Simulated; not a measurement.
Level of theory: DFT PBE, scalar-relativistic, plane waves, PAW. All cells share a 420 eV cutoff and Γ-centred k meshes spaced at most about 0.3 Å⁻¹ (about 0.25 or finer for metals, 2π included). Collinear spin in cells that started with moments and kept them past the coarse steps, no spin elsewhere.

These are static total energies at zero pressure. Lower structures may exist.

Question: Which of these relaxed structures of Ti2AlC is the lowest in energy?
1.

```
Ti Al C
1.0
     3.06633    0.00000    0.00000
    -1.53317    2.65552    0.00000
     0.00000    0.00000   13.74398
Ti Al C
4 2 2
Cartesian
  0.0000 1.7703 1.1442
  1.5332 0.8852 8.0162
  1.5332 0.8852 12.5998
  0.0000 1.7703 5.7278
  0.0000 1.7703 10.3080
  1.5332 0.8852 3.4360
  0.0000 0.0000 0.0000
  0.0000 0.0000 6.8720
```

2.

```
Ti Al C
1.0
     2.76135    0.00000    0.00000
     0.00000    2.76135    0.00000
     0.00000    0.00000    6.93159
Ti Al C
2 1 1
Cartesian
  0.0000 0.0000 1.2326
  0.0000 0.0000 5.6990
  1.3807 1.3807 3.4658
  1.3807 1.3807 0.0000
```

3.

```
Ti Al C
1.0
     2.93551    0.00000    0.00000
     0.00000    2.93551    0.00000
     0.00000    0.00000    7.22425
Ti Al C
2 1 1
Direct
  0.50000 0.50000 0.79324
  0.00000 0.00000 0.11975
  0.50000 0.50000 0.37329
  0.00000 0.00000 0.82670
```

Answer: 1. It has the MAX phase (211) type, space group P6_3/mmc (No. 194); the next, 3, with space group P4mm (No. 99), lies 0.56 eV/atom higher. Largest moments: 1 no spin, 3 no spin, 2 0.4 μB. Counting Al or Ti atoms around C (for each partner element, those within 1.25 times its shortest distance or 1.15 times the sum of covalent radii, where it is the nearest in units of that sum or under 1.3), the lowest has C 6 and the next has C 5.

Another magnetic order may lie lower. The P6_3/mmc cell at 14.0 Å³/atom was relaxed from a Materials Project cell. Cells relaxed within their symmetry can be saddle points. Some candidate types were left out of the draw beforehand, so a known form may be missing.

Time and hardware: 3 of the runs behind this (PBE cell relaxation; inputs of 4 to 8 atoms) took 3.7 to 8.6 min of wall time each, on one thread of Intel Xeon at 2.5 GHz (Skylake/Cascade Lake). Launch command: `dft run input.yaml --threads 1 --pin off --max-ram 2560MiB --backend cpu --events-out ev --progress --plain --runs-dir out`. The hosts were shared, and the program was a development build.
